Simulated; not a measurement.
HfNBr (R-3m) from a database structure, relaxed with r2SCAN+rVV10. Space group R-3m (No. 166), trigonal; conventional cell a = 3.603 Å, c = 29.343 Å, 18.32 Å³ an atom. Around Hf lie 4 N at 2.12–2.15 Å and 3 Br at 2.87 Å; around Br lie 3 Hf at 2.87 Å; around N lie 4 Hf at 2.12–2.15 Å.

The axes x, y and z are those of this cell:
```
CELL_PARAMETERS angstrom
1.80132 1.03999 9.78093
-1.80132 1.03999 9.78093
0.00000 -2.07998 9.78093
ATOMIC_POSITIONS crystal
Hf 0.21066 0.21066 0.21066
Hf 0.78934 0.78934 0.78934
Br 0.38874 0.38874 0.38874
Br 0.61126 0.61126 0.61126
N 0.13734 0.13734 0.13734
N 0.86266 0.86266 0.86266
```

Unstrained: The PBE gap is indirect, 1.832 eV (Γ to k = (-0.073, 0.253, -0.406)), below the direct gap of 2.412 eV at k = (-0.073, 0.253, -0.406). With r2SCAN the valence top lies at Γ and the conduction bottom at k = (-0.073, 0.253, -0.406), 2.133 eV higher; the smallest vertical gap, at k = (-0.073, 0.253, -0.406), is 2.761 eV. The HSE06 gap is indirect, 2.790 eV (Γ to k = (-0.073, 0.253, -0.406)), below the direct gap of 3.489 eV at k = (-0.073, 0.253, -0.406). Meshes: PBE 8×8×8, r2SCAN 8×8×8, HSE06 6×6×6. Strains are changes of length per length, and xy shears are angles. After each strain the atoms were relaxed again with r2SCAN+rVV10 in this cell and within any symmetry left, so distortions that break it or need a larger cell weren't tested; points keep the names that they have in the unstrained zone. The values are computed, spin-unpolarised, and not measurements.

**Question.** Estimate what uniaxial +1.87 % along x, other directions held does to the gap.

**Answer.** PBE: the gap goes from 1.832 to 1.829 eV (-0.003 eV); the edges go from Γ → (-0.073, 0.253, -0.406) to Γ → (0.318, -0.323, -0.003). r2SCAN: the gap goes from 2.133 to 2.130 eV (-0.002 eV); the edges go from Γ → (-0.073, 0.253, -0.406) to Γ → (0.318, -0.323, -0.003).

**Question.** Estimate what xy shear, engineering strain (angle) +2.41 % does to the gap.

**Answer.** PBE: the gap goes from 1.832 to 1.819 eV (-0.014 eV); the edges go from Γ → (-0.073, 0.253, -0.406) to Γ → (3/8, 0.047, -0.263). r2SCAN: the gap goes from 2.133 to 2.121 eV (-0.012 eV); the edges go from Γ → (-0.073, 0.253, -0.406) to Γ → (3/8, 0.047, -0.263).

**Question.** Estimate what biaxial -1.67 % in x and y, z held does to the gap.

**Answer.** PBE: the gap goes from 1.832 to 1.838 eV (+0.006 eV). r2SCAN: the gap goes from 2.133 to 2.141 eV (+0.008 eV). HSE06: the gap goes from 2.790 to 2.789 eV (-0.001 eV).

No spin-orbit coupling is included; it can move band edges with weight on the heavy atoms by tenths of an eV.

Where an edge lies off the special points, it is a point of the mesh or the k point where a search put PBE's edge or least direct gap, reused for the other functionals, whose own edges may lie a little apart.

Coordinates of k points refer to the reciprocal vectors of the primitive cell of the runs.

Wall-clock times with 6 atoms in the input: PBE single point (4 runs), 5.5 to 22 s each; r2SCAN single point (4 runs), 11 to 48 s each; HSE06 single point (2 runs), 5.6 to 5.7 min each. They ran on 4 threads of Arm Neoverse V2. Launch command: `dft run input.yaml --threads 4 --pin off --max-ram 4608MiB --backend cpu --events-out ev --progress --plain --runs-dir out`. The times give a sense of scale, and aren't a controlled comparison. The hosts were shared, and the program was a development build.
